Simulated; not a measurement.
Crystal: Bi2Te2S (Tetradymite).

```xyz
5
Lattice="2.1627 1.2486 10.0236 -2.1627 1.2486 10.0236 0.0000 -2.4973 10.0236" Properties=species:S:1:pos:R:3 pbc="T T T"
Bi    0.0000    0.0000   11.7877
Bi    0.0000    0.0000   18.2830
Te    0.0000    0.0000   23.6958
Te    0.0000    0.0000    6.3750
S     0.0000    0.0000    0.0000
```

Base run:

```yaml
Program: an electronic-structure code
Functional: PBE
Potentials_or_basis: built-in PAW
Cutoff: "420 eV (not typed: the program's choice for these potentials)"
k_mesh: 7 × 7 × 7
Occupations: fermi-dirac, width 0.05 eV
Spin: no spin polarisation
```

Its results: band gap on the k mesh 0.23 eV, direct; pressure -1.6 GPa; largest force 0.710 eV/Å.

Task: The run is repeated on the same cell with these changes: functional from PBE to r2SCAN; cutoff from 420 eV (not typed: the program's choice for these potentials) to 500 eV (not typed: the program's choice for these potentials). What comes out?

Result: Band gap on the k mesh 0.46 eV, direct; pressure -2.4 GPa; largest force 0.993 eV/Å.

r2SCAN gives the wider gap, since meta-GGAs in the generalised Kohn-Sham scheme recover part of the derivative discontinuity.

Caveats: spin-orbit coupling is left out, which as a rule narrows the gap of such compounds by several tenths of an eV; the PAW data sets come from PBE, with cores solved anew for the run's functional, which leaves a small shift of forces and pressure (some runs).

Wall-clock times with 5 atoms in the input: PBE band structure, 30 s; r2SCAN band structure, 75 s. They ran on one thread of Intel Xeon at 2.3 GHz. Launch command: `dft run input.yaml --threads 1 --pin off --max-ram 3584MiB --backend cpu --events-out ev --progress --plain --runs-dir out`. The times give a sense of scale, and aren't a controlled comparison. The hosts were shared with other jobs. The program was a development build.
